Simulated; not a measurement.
**Where the states of TlBiS2 lie**

```cif
data_structure
_symmetry_space_group_name_H-M 'R-3m:H'
_symmetry_Int_Tables_number 166
_cell_length_a 4.1041
_cell_length_b 4.1041
_cell_length_c 21.8720
_cell_angle_alpha 90.000
_cell_angle_beta 90.000
_cell_angle_gamma 120.000
_cell_volume 319.05
loop_
_atom_site_label
_atom_site_type_symbol
_atom_site_symmetry_multiplicity
_atom_site_Wyckoff_symbol
_atom_site_fract_x
_atom_site_fract_y
_atom_site_fract_z
_atom_site_occupancy
Tl1 Tl 3 b 0.33333 0.66667 0.16667 1
Bi1 Bi 3 a 0.00000 0.00000 0.00000 1
S1 S 6 c 0.00000 0.00000 0.26240 1
```

The runs use the primitive cell with vectors (2.052, 1.185, 7.291), (-2.052, 1.185, 7.291), (0.000, -2.370, 7.291) Å, to which the k mesh refers.

The cell is a measured one (Crystallography Open Database entry 2209681); the temperature and pressure of the measurement aren't taken into account, and nothing was relaxed.

No spin–orbit coupling, which matters for the heavy atoms here.

Computed with DFT, PBEsol, all-electron LAPW, scalar-relativistic.

Settings: a Γ-centred 8×8×8 k mesh, Fermi–Dirac smearing of 0.03 eV, basis error target 1 meV/atom, no spin polarisation.

Problem. Which of the resolved shells contributes most in the top eV of the valence band?

Solution. S 3p, with 68 % of all states there; Tl 6s follows with 14 %.

Problem. Where is the centre of the filled Tl 5d states between -14 eV and the top of the filled states?

Solution. -10.66 eV from the valence-band top.

Problem. Tabulate the density of states.

Solution. States per eV and cell, averaged over 0.6 eV, from -12.5 to 6.5 eV, with energies (bin centres) from the valence-band top; empty bins are left out. The partial columns, the largest 5 alone, are projections on Löwdin-orthogonalised atomic shells (those that the program's projection atoms carry: the occupied ones and, for some elements, an empty d or f shell; other empty shells have no column), summed over atoms of an element. Weights on diffuse s and p shells depend on that basis and aren't pure angular character.
| E (eV) | total | S 3p | Tl 5d | Bi 6p | Tl 6p | S 3s |
| --- | --- | --- | --- | --- | --- | --- |
| -12.3 | 3.98 | 0.02 | 0.19 | 0.32 | 0.19 | 3.08 |
| -11.1 | 2.03 | 0.09 | 1.51 | 0.00 | 0.01 | 0.04 |
| -10.5 | 15.75 | 0.15 | 14.64 | 0.03 | 0.02 | 0.36 |
| -9.9 | 1.21 | 0.10 | 0.17 | 0.02 | 0.01 | 0.32 |
| -9.3 | 0.87 | 0.09 | 0.03 | 0.01 | 0.01 | 0.27 |
| -8.7 | 0.15 | 0.02 | 0.00 | 0.00 | 0.00 | 0.05 |
| -6.3 | 0.01 | 0.00 | 0.00 | 0.00 | 0.00 | 0.00 |
| -5.7 | 3.32 | 0.99 | 0.01 | 0.23 | 0.15 | 0.12 |
| -5.1 | 0.36 | 0.17 | 0.00 | 0.10 | 0.03 | 0.01 |
| -4.5 | 1.77 | 0.93 | 0.01 | 0.52 | 0.11 | 0.05 |
| -3.9 | 2.55 | 1.46 | 0.01 | 0.75 | 0.12 | 0.04 |
| -3.3 | 2.97 | 1.79 | 0.01 | 0.79 | 0.12 | 0.05 |
| -2.7 | 2.48 | 1.72 | 0.01 | 0.43 | 0.17 | 0.04 |
| -2.1 | 3.71 | 3.00 | 0.01 | 0.15 | 0.33 | 0.03 |
| -1.5 | 2.75 | 2.21 | 0.01 | 0.08 | 0.14 | 0.02 |
| -0.9 | 3.15 | 2.24 | 0.01 | 0.10 | 0.14 | 0.03 |
| -0.3 | 0.27 | 0.17 | 0.00 | 0.02 | 0.01 | 0.01 |
| 0.3 | 0.01 | 0.00 | 0.00 | 0.00 | 0.00 | 0.00 |
| 0.9 | 0.48 | 0.07 | 0.00 | 0.17 | 0.14 | 0.06 |
| 1.5 | 2.14 | 0.34 | 0.00 | 0.80 | 0.62 | 0.23 |
| 2.1 | 2.60 | 0.47 | 0.00 | 1.17 | 0.65 | 0.14 |
| 2.7 | 3.44 | 0.80 | 0.00 | 1.53 | 0.80 | 0.08 |
| 3.3 | 1.33 | 0.36 | 0.00 | 0.49 | 0.37 | 0.02 |
| 3.9 | 2.78 | 0.68 | 0.00 | 0.60 | 0.94 | 0.03 |
| 4.5 | 3.45 | 0.69 | 0.00 | 0.54 | 1.34 | 0.03 |
| 5.1 | 3.32 | 0.63 | 0.00 | 0.37 | 1.58 | 0.02 |
| 5.7 | 1.94 | 0.24 | 0.00 | 0.15 | 0.79 | 0.01 |
| 6.3 | 1.60 | 0.09 | 0.00 | 0.05 | 0.28 | 0.01 |

Run time: the run behind this (4 atoms in its input) took 2 min on one thread of Arm Neoverse V2, with a peak memory of 0.71 GiB. Command: `dft run input.yaml --threads 1 --pin off --max-ram 4096MiB --backend cpu --events-out ev --progress --plain --runs-dir out`. The host was shared, and the program was a development build.
